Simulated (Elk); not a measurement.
# HfC: equation of state with LDA

Crystal: HfC.

```
Hf C
1.0
     0.00000    2.32500    2.32500
     2.32500    0.00000    2.32500
     2.32500    2.32500    0.00000
Hf C
1 1
Direct
  0.50000 0.50000 0.50000
  0.00000 0.00000 0.00000
```

```json
{
  "Program": "Elk 11.2.3 (patched build)",
  "Task": "equation of state",
  "Functional": "LDA",
  "Potentials or basis": "APW+lo converged",
  "rgkmax": "10",
  "k mesh": "10 × 10 × 10",
  "Occupations": "fermi-dirac, width 0.05 eV",
  "Spin": "no spin polarisation",
  "Muffin-tin radii": "C 1.61, Hf 2.5 bohr",
  "gmaxvr": "20",
  "lmaxapw": "10",
  "lmaxo": "8",
  "nrmtscf": "1.5",
  "nxlo": "2",
  "lorbcnd": "yes",
  "nempty": "8",
  "epspot": "1e-06",
  "epsengy": "1e-05",
  "maxscl": "120",
  "tforce": "yes"
}
```

```yaml
Equilibrium_volume: 11.96 Å³/atom
Bulk_modulus: 261 GPa
Pressure_derivative_of_the_bulk_modulus: 4.0
```

Energy against volume, from the lowest point:
| volume (Å³/atom) | energy (meV/atom) |
| --- | --- |
| 11.814 | 0.67 |
| 12.065 | 0.00 |
| 12.317 | 7.58 |
| 12.568 | 22.59 |
| 12.819 | 44.30 |
| 13.071 | 72.04 |
| 13.322 | 105.23 |

All runs of the series together: 6.3 min on 2 threads of Arm Neoverse V1 (shared host).

Spin-orbit coupling is left out, which matters for the levels of Hf. Zero-point motion and thermal expansion aren't in these numbers.
